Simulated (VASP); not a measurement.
Runs of VASP 6.6.1 on CaCl2. It takes space group P4_2/mnm (No. 136, tetragonal). Conventional cell: a = 6.405 Å, b = 6.405 Å, c = 4.184 Å, α = 90.00°, β = 90.00°, γ = 90.00°. Around Ca (site symmetry mmm) lie 6 Cl at 2.75 Å. Cl (site symmetry m2m) is surrounded by 3 Ca at 2.75 Å. The cell comes from a database or a generator and needn't be the stable form of this composition.

| task | level | potentials or basis | cell | cutoff (eV) | gap on the mesh (eV) | pressure (GPa) | relaxed volume (Å³/atom) | largest force (eV/Å) |
| --- | --- | --- | --- | --- | --- | --- | --- | --- |
| relaxation of cell and atoms | RPBE | VASP PAW PBE potentials, release 64 (Ca_sv, Cl) | relaxed | 600 | 5.46 | 0.0 | 30.96 | - |
| relaxation of cell and atoms | PBEsol | VASP PAW PBE potentials, release 64 (Ca_sv, Cl) | relaxed | 600 | 5.26 | 0.0 | 27.85 | - |
| band structure | LDA | VASP PAW LDA potentials, release 64 (Ca_sv, Cl) | as given | 520 | 5.06 | -2.8 | - | 0.08 |
| relaxation of cell and atoms | LDA | VASP PAW LDA potentials, release 64 (Ca_sv, Cl) | relaxed | 600 | 5.08 | 0.0 | 26.48 | - |
| band structure | PBEsol | VASP PAW PBE potentials, release 64 (Ca_sv, Cl) | as given | 520 | 5.25 | (b) | - | 0.05 |
| band structure | RPBE | VASP PAW PBE potentials, release 64 (Ca_sv, Cl) | as given | 520 | 5.53 | (a) | - | 0.02 |

Alike in all rows: no spin polarisation; k mesh 4 × 4 × 7; smearing fermi-dirac 0.05 eV.

Q: Estimate the missing entries.

A: (a) 2.5; (b) -1.0.

Caveats: the PAW data sets were made with another functional, which shifts forces and pressure a little (some runs); an odd mesh through Γ misses points on the zone boundary, where band edges often lie (some runs).

Runs at the PBE level aren't shown here.

Wall-clock times with 6 atoms in the input: PBEsol band structure, 4 min; PBEsol cell relaxation, 4.2 min; RPBE band structure, 5.6 min; LDA band structure, 7.3 min; LDA cell relaxation, 14 min; RPBE cell relaxation, 18 min. They ran on one MPI rank of Intel Xeon Platinum 8375C (Ice Lake). Launch command: `mpirun -np 1 vasp_std > vasp.out`. The times give a sense of scale, and aren't a controlled comparison. The hosts were shared with other jobs, which can slow a run.
